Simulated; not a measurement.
SrGaSiH: where the heat goes in a short trajectory

The calculation used an electronic-structure code, DFT PBE, scalar-relativistic, plane waves, PAW. The runs took a 420 eV cutoff, a shifted (0.5, 0.5, 0.5 steps) 2×2×2 mesh and Fermi–Dirac smearing (0.02 eV). The mesh is coarse. No spin polarisation.

16 atoms start on the lattice sites below (V = 304.0 Å³, 1.00 times the source cell's; static pressure 0.02 GPa, largest force component 0.11 eV/Å) with velocities drawn for 200 K; constant energy, fixed cell, 82 steps of 0.5 fs.

```yaml
crystal:
  lattice:
    - [4.18810, 0.00000, -5.00250]
    - [4.18810, 0.00000, 5.00250]
    - [0.00000, -7.25400, 0.00000]
  atoms:
    - { symbol: Sr, position: [0.50000, 0.50000, 0.00000] }
    - { symbol: Sr, position: [0.25000, 0.25000, 0.50000] }
    - { symbol: Sr, position: [0.00000, 0.00000, 0.00000] }
    - { symbol: Sr, position: [0.75000, 0.75000, 0.50000] }
    - { symbol: Ga, position: [0.22530, 0.77470, 0.33333] }
    - { symbol: Ga, position: [0.97530, 0.52470, 0.83333] }
    - { symbol: Ga, position: [0.72530, 0.27470, 0.33333] }
    - { symbol: Ga, position: [0.47530, 0.02470, 0.83333] }
    - { symbol: Si, position: [0.02780, 0.47220, 0.16667] }
    - { symbol: Si, position: [0.77780, 0.22220, 0.66667] }
    - { symbol: Si, position: [0.52780, 0.97220, 0.16667] }
    - { symbol: Si, position: [0.27780, 0.72220, 0.66667] }
    - { symbol: H, position: [0.04845, 0.95155, 0.33333] }
    - { symbol: H, position: [0.79845, 0.70155, 0.83333] }
    - { symbol: H, position: [0.54845, 0.45155, 0.33333] }
    - { symbol: H, position: [0.29845, 0.20155, 0.83333] }
```

```csv
t (fs),T (K),kinetic energy (meV/atom),potential energy over the first frame (meV/atom),P with the kinetic part (GPa)
0.0,200,24.2,0.0,0.16
2.5,186,22.5,1.7,0.25
5.0,154,18.7,5.5,0.33
7.5,129,15.6,8.6,0.37
10.0,124,15.1,9.2,0.34
12.5,136,16.4,7.8,0.26
15.0,146,17.6,6.6,0.19
17.5,142,17.2,7.0,0.16
20.0,124,15.0,9.2,0.16
22.5,102,12.3,11.9,0.17
25.0,88,10.6,13.6,0.19
27.5,84,10.2,14.1,0.22
30.0,85,10.2,14.0,0.27
32.5,84,10.2,14.1,0.35
35.0,81,9.8,14.5,0.42
37.5,84,10.1,14.1,0.46
40.0,97,11.8,12.5,0.41
```

T counts 3N − 3 degrees of freedom. Means over every step of the second half, not only the rows shown: T = 89 K, kinetic energy 10.8 meV/atom, potential energy 13.4 meV/atom, P = 0.30 GPa.

Question: Does the potential energy follow equipartition for harmonic vibrations?

Answer: In a harmonic crystal each vibration holds as much potential as kinetic energy on average, here 10.8 meV/atom. The run has 13.4, a ratio of 1.24. That is near one, as for a crystal vibrating about its sites. At constant energy a start from the lattice sites hands about half of the kinetic energy to the potential, so T should settle near 100 K. So short a run gives a rough mean.

Question: Split the rise of pressure into the kinetic part and the rest. Can a thermal Grüneisen parameter be estimated?

Answer: The program counts the kinetic part as N k_B T/V = 0.06 GPa. The pressure lies 0.28 GPa over the static one in all, so the forces add 0.22 GPa. For a harmonic mode with ω ∝ V^(−γ) and an amplitude that scales with the cell, the forces add (2γ − 2/3)U/V, which needs no equipartition; when U equals the kinetic energy K, this and the kinetic part 2K/(3V) sum to the Mie–Grüneisen γE_th/V. With U = N × 13.4 meV, γ = 1/3 + V ΔP_forces/(2U) = 1.30, for harmonic vibrations a mean over the modes weighted by their potential energy, for uniform scaling of the cell (in a layered or otherwise anisotropic crystal this differs from γ under hydrostatic pressure). Most solids fall between 1 and 3, and tetrahedral, framework and layered ones often lower; anharmonic motion and pressure swings in a cell of 16 atoms make this value uncertain by tenths or more. The mean pressure differs by 0.2 GPa between the two halves of this window, worth 0.9 in γ, so slow motion isn't averaged out and the value is a rough guess.

Cost: 1 run of about 3.8 core-minutes (earlier runs that led there not counted), on Intel Xeon 6975P-C (Granite Rapids) (shared hosts).